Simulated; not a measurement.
This script for a run that restarts from a saved state of CuBiSeO, space group P4/nmm with the DFT code, driven from Python holds a mistake.

The script, `restart_cubiseo.py`:
```python
import argparse

import dft


def main() -> None:
    xtal = (
        dft.Lattice.of((3.949713, 0.0, 0.0), (0.0, 3.949713, 0.0), (0.0, 0.0, 9.067505))
        .atom("Cu", (0.0, 0.0, 0.5))
        .atom("Cu", (0.5, 0.5, 0.5))
        .atom("Bi", (0.0, 0.5, 0.860179))
        .atom("Bi", (0.5, 0.0, 0.139821))
        .atom("Se", (0.5, 0.0, 0.672824))
        .atom("Se", (0.0, 0.5, 0.327176))
        .atom("O", (0.5, 0.5, 0.0))
        .atom("O", (0.0, 0.0, 0.0))
    )

    parser = argparse.ArgumentParser()
    parser.add_argument("stage", choices=["scf", "bands"])
    stage = parser.parse_args().stage
    model = (
        xtal.calculation()
        .occupations("fermi_dirac", width=0.01)
        .pseudopotentials("paw")
        .basis(40)
        .kpoints(mesh=(4, 4, 2))
        .scf(tolerance=1e-08, max_iterations=95)
        .functional("lda")
    )
    if stage == "scf":
        r = model.checkpoint(write="ground.run").run().report
        print(f"F = {r['free_energy_ev']:.5f} eV after {r['n_iterations']} iterations, saved")
    else:
        points = {"G": (0.0, 0.0, 0.0), "X": (0.0, 0.5, 0.0), "M": (0.5, 0.5, 0.0), "Z": (0.0, 0.0, 0.5), "R": (0.0, 0.5, 0.5), "A": (0.5, 0.5, 0.5)}
        outcome = model.checkpoint(read="ground.run", post_process_only=True).band_structure(list(points.values()), intervals=1).run()
        bands = outcome.band_structure()
        for label, levels in zip(points, bands.channels[0].eigenvalues_ev - bands.fermi_energy_ev):
            print(f"{label:3s}", " ".join(f"{e:7.3f}" for e in levels if abs(e) < 6))


if __name__ == "__main__":
    main()
```

```console
$ python restart_cubiseo.py scf
DeckWarning: basis.ecutwfc = 40 eV is below the records' recommended 420 eV, and the density's cutoff is lower with it unless basis.ecutrho_ratio is high enough to keep the records' density cutoff: compare with a run at a higher cutoff
F = -38998.71393 eV after 14 iterations, saved
```
(Warnings from the package without file and line.)

```console
$ python restart_cubiseo.py bands
DeckWarning: basis.ecutwfc = 40 eV is below the records' recommended 420 eV, and the density's cutoff is lower with it unless basis.ecutrho_ratio is high enough to keep the records' density cutoff: compare with a run at a higher cutoff
G    -4.997  -4.918  -4.918  -3.651  -1.861  -1.329  -0.271   1.641   1.784   1.901   2.328   2.328   3.612   3.612   5.663   5.663
X    -5.196  -5.196  -2.590  -2.590  -1.086  -1.086  -0.710  -0.710  -0.391  -0.391   1.548   1.548   2.534   2.534   2.730   2.730
M    -5.564  -5.564  -5.129  -5.129  -3.500  -3.500  -3.449  -3.449  -3.448  -3.448   1.146   1.146   1.579   1.579   3.532   3.532   4.049   4.049   5.183   5.183
Z    -4.581  -4.581  -4.407  -4.407  -4.224  -2.626  -1.968  -0.493  -0.493  -0.351  -0.284   0.805   2.169   2.294   3.004   5.148   5.148   5.178   5.240   5.490   5.835
R    -5.079  -5.079  -2.619  -2.619  -2.336  -2.336  -1.163  -1.163  -0.797  -0.797   0.872   0.872   1.237   1.237   4.611   4.611   4.897   4.897
A    -5.464  -5.464  -3.350  -3.350  -3.031  -3.031  -1.594  -1.594  -0.457  -0.457   1.055   1.055   2.274   2.274   3.802   3.802   5.103   5.103   5.994   5.994
```
(Warnings from the package without file and line.)

The script ran to its end, but the result can't be trusted. Why?

The fault: a cutoff meant in rydberg is read as eV, so the basis is far too small. The change:

```diff
--- before
+++ after
@@ -25,3 +25,3 @@
         .pseudopotentials("paw")
-        .basis(40)
+        .basis(550)
         .kpoints(mesh=(4, 4, 2))
```

After the fix:

```console
$ python restart_cubiseo.py scf
F = -49160.31713 eV after 9 iterations, saved
```

```console
$ python restart_cubiseo.py bands
G    -4.978  -4.085  -3.838  -3.838  -3.691  -3.383  -3.383  -2.999  -2.999  -2.929  -2.884  -2.058  -2.010  -1.616  -1.425  -1.425  -1.256  -0.865  -0.435  -0.435   0.142   0.779   2.983   2.983   3.385   3.806   3.839   3.839   4.489   5.007
X    -5.054  -5.054  -5.005  -5.005  -3.815  -3.815  -3.349  -3.349  -2.840  -2.840  -2.264  -2.264  -2.164  -2.164  -2.052  -2.052  -0.717  -0.717  -0.284  -0.284   1.659   1.659   2.829   2.829   3.176   3.176   4.513   4.513   5.403   5.403
M    -5.580  -5.580  -5.193  -5.193  -3.435  -3.435  -3.342  -3.342  -2.729  -2.729  -2.672  -2.672  -2.037  -2.037  -1.866  -1.866  -1.805  -1.805  -1.276  -1.276   0.510   0.510   2.448   2.448   3.719   3.719   5.236   5.236   5.770   5.770
Z    -5.135  -3.804  -3.693  -3.668  -3.668  -3.547  -3.547  -3.051  -3.051  -2.983  -2.929  -2.003  -1.954  -1.616  -1.507  -1.507  -1.256  -0.807  -0.097  -0.097   0.042   0.273   2.256   2.256   3.482   4.259   4.501   4.501   4.948   5.234
R    -5.751  -5.751  -5.591  -5.591  -5.005  -5.005  -3.490  -3.490  -3.347  -3.347  -2.948  -2.948  -2.262  -2.262  -2.180  -2.180  -2.058  -2.058  -0.650  -0.650  -0.303  -0.303   1.513   1.513   2.893   2.893   3.232   3.232   4.749   4.749   5.574   5.574
A    -5.128  -5.128  -4.781  -4.781  -4.289  -4.289  -3.373  -3.373  -2.729  -2.729  -2.558  -2.558  -2.186  -2.186  -2.007  -2.007  -1.805  -1.805  -1.080  -1.080   1.451   1.451   2.349   2.349   2.805   2.805   5.361   5.361
```

Reading the output:
- Total energies depend on the potentials; only differences at equal settings carry meaning. A total without «per atom» is that of the cell as typed.
- No spin polarisation was allowed.
- The gap on the mesh is very small: a semilocal functional closes or nearly closes the gap of many narrow semiconductors.
- Without a Hubbard U or exact exchange, semilocal functionals often make such 3d compounds metallic or too weakly gapped.
- Spin-orbit coupling, which matters for elements this heavy, is left out.
- The structure comes from a database of computed cells and needn't be a stable or known phase.
- Levels are Kohn-Sham eigenvalues on this mesh, without spin-orbit coupling.
- Timing: 12 s on 1 thread of Intel(R) Xeon(R) Platinum 8488C (Sapphire Rapids), with other jobs on the host, peak memory 0.6 GiB.
